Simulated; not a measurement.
**MnIr: band structure with LDA**

MnIr:

```xyz
2
Lattice="2.7259 0.0000 0.0000 0.0000 2.7259 0.0000 0.0000 0.0000 3.6430" Properties=species:S:1:pos:R:3 pbc="T T T"
Ir    0.0000    0.0000    0.0000
Mn    1.3629    1.3629    1.8215
```

```json
{
  "Program": "unnamed code",
  "Task": "band structure",
  "Functional": "LDA",
  "Potentials or basis": "all-electron LAPW, scalar-relativistic",
  "Cutoff": "280 eV (chosen from the basis error)",
  "Basis error allowed": "0.001 eV/atom",
  "k mesh": "10 × 10 × 7",
  "Occupations": "fermi-dirac, width 0.05 eV",
  "Spin": "collinear spin, ferromagnetic start",
  "Starting moments": "[0.6, 4.0] μB"
}
```

```
Pressure                : -28.1 GPa
Band gap along the path : none (metal or under the smearing width)
Net moment              : 1.33 μB per cell
Absolute moment         : 1.61 μB per cell
Site moments            : Ir -0.12; Mn +1.45 μB
```

Stress tensor (GPa, compression positive):
```
-31.10   0.00   0.00
  0.00 -31.10   0.00
  0.00   0.00 -22.17
```

Levels at the corners of the path, in eV from the Fermi level:
Spin up:
```csv
point,band 26,band 27,band 28,band 29,band 30,band 31
Γ,-1.73,-0.86,-0.37,0.90,1.26,1.26
X,-2.34,-1.88,-1.21,-0.68,-0.63,1.63
M,0.54,0.99,1.31,1.31,1.90,1.93
Γ,-1.73,-0.86,-0.37,0.90,1.26,1.26
Z,-1.29,-1.29,-1.25,-0.93,-0.93,-0.33
R,-1.77,-0.17,-0.12,0.37,0.84,1.05
A,-2.51,-0.83,-0.72,0.55,1.91,7.83
Z,-1.29,-1.29,-1.25,-0.93,-0.93,-0.33
```
Spin down:
| point | band 25 | band 26 | band 27 | band 28 | band 29 | band 30 |
| --- | --- | --- | --- | --- | --- | --- |
| Γ | -2.15 | -0.87 | -0.25 | 0.79 | 1.74 | 2.01 |
| X | -1.95 | -1.40 | -1.20 | -0.72 | 0.19 | 0.51 |
| M | 1.70 | 1.72 | 1.77 | 1.86 | 2.09 | 2.09 |
| Γ | -2.15 | -0.87 | -0.25 | 0.79 | 1.74 | 2.01 |
| Z | -1.74 | -1.36 | -1.36 | 0.10 | 0.20 | 0.22 |
| R | -2.14 | -0.54 | -0.01 | 0.02 | 1.45 | 1.63 |
| A | -1.64 | -1.64 | -0.75 | 0.68 | 1.73 | 1.86 |
| Z | -1.74 | -1.36 | -1.36 | 0.10 | 0.20 | 0.22 |

Wall time 51 s on 2 threads of Arm Neoverse V1 (shared host), peak memory 0.68 GiB.

Caveat: the pressure on the cell as given is tens of GPa; spin-orbit coupling is left out, which moves the levels of the heavy elements; the starting moments weren't kept.
